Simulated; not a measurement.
## MnAu: convergence with k mesh

Input of the first run (k mesh 3 × 3 × 3); the others differ in this setting and in those tied to it:

Contents of input.yaml:

```yaml
crystal:
  lattice:
    - [3.20775807, 0.0, 0.0]
    - [0.0, 3.20775807, 0.0]
    - [0.0, 0.0, 3.20775807]
  atoms:
    - { symbol: Au, position: [0.0, 0.0, 0.0] }
    - { symbol: Mn, position: [0.5, 0.5, 0.5], spin: 4.0 }
hamiltonian:
  xc: r2scan
  pseudopotentials: { kind: nc, accuracy: standard }
magnetization:
  spin_polarized: true
kpoints:
  mp_grid: { grid: [3, 3, 3] }
scf:
  occupations: { method: gaussian, width: 0.1 }
output:
  forces: true
  stress: true
  eigenvalues: true
```

Potentials or basis: PseudoDojo standard (PBE files).

Launch:

```console
$ dft run input.yaml --threads 2 --pin off --max-ram 5632MiB --backend cpu --events-out ev --progress --plain --runs-dir out
```

The cell comes from a database or a generator and needn't be the stable form of this composition.

Hardware: 2 threads of Intel(R) Xeon(R) Processor @ 2.50GHz (Skylake/Cascade Lake), on a shared host.

**Question.** The values tried are 3 × 3 × 3, 4 × 4 × 4, 5 × 5 × 5, 6 × 6 × 6, 7 × 7 × 7, 9 × 9 × 9, 11 × 11 × 11, 14 × 14 × 14, loosest first. From which on does the energy stay within 1 meV/atom of the tightest run that finished?

**Answer.** From 9 × 9 × 9 on.

| k mesh | energy less the tightest run, at zero smearing (meV/atom) | pressure (GPa) | absolute moment (μB) | SCF cycles | CPU time (s) | peak memory (GiB) |
| --- | --- | --- | --- | --- | --- | --- |
| 3 × 3 × 3 | 186.25 | -1.62 | 4.26 | 16 | 17 | 0.53 |
| 4 × 4 × 4 | -83.29 | -0.92 | 4.67 | 13 | 23 | 0.56 |
| 5 × 5 × 5 | 55.18 | -0.67 | 4.49 | 13 | 23 | 0.57 |
| 6 × 6 × 6 | 12.00 | -1.15 | 4.52 | 13 | 36 | 0.61 |
| 7 × 7 × 7 | -17.61 | -1.89 | 4.54 | 13 | 36 | 0.61 |
| 9 × 9 × 9 | 0.25 | -1.90 | 4.49 | 13 | 57 | 0.68 |
| 11 × 11 × 11 | -0.06 | -1.84 | 4.51 | 13 | 86 | 0.76 |
| 14 × 14 × 14 | 0.00 | -1.94 | 4.50 | 13 | 180 | 0.98 |

Against the tightest run, the absolute moment stays within 0.02 μB from 9 × 9 × 9 on. Not settled before the last step: the pressure (to 0.1 GPa). Meshes of other sizes hit other points, so gaps and Fermi surfaces needn't settle smoothly. The tightest run that finished is the yardstick and may itself not be fully converged.

Caveat, for the tightest run too: the meta-GGA runs on potentials made for a GGA; the magnetic or orbital state may not be the lowest; the potentials were made for another functional, which shifts forces and pressure. The run has no spin-orbit coupling, so splittings on Au are missing.
